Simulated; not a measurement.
# Rh: the effect of functional

Crystal: Rh.

```
Rh
1.0
     2.71265    0.00000    0.00000
    -1.35632    2.34922    0.00000
     0.00000    0.00000    4.39877
Rh
2
Direct
  0.33333 0.66667 0.25000
  0.66667 0.33333 0.75000
```

This isn't the form of Rh at room conditions, which is fcc.

The cell isn't the ideal one: volume scaled by 0.98.

Alike in all runs:

* Program: an electronic-structure code
* Task: single point
* Potentials or basis: all-electron LAPW, scalar-relativistic
* Cutoff: 274 eV (chosen from the basis error)
* Basis error allowed: 0.001 eV/atom
* k mesh: 11 × 11 × 6
* Occupations: fermi-dirac, width 0.05 eV
* Spin: no spin polarisation

```csv
functional,pressure (GPa)
LDA,-14.9
PBEsol,-9.0
r2SCAN,?
```

Question: What does the run with functional r2SCAN give?

Answer: Pressure -4.7 GPa.

Runs at the PBE level aren't shown here.

Timing: 3 timed runs behind this (inputs of 2 atoms) took 22 to 32 s of wall time each, on one thread of Intel Xeon at 2.7 GHz. The hosts were shared with other jobs. The program was a development build.
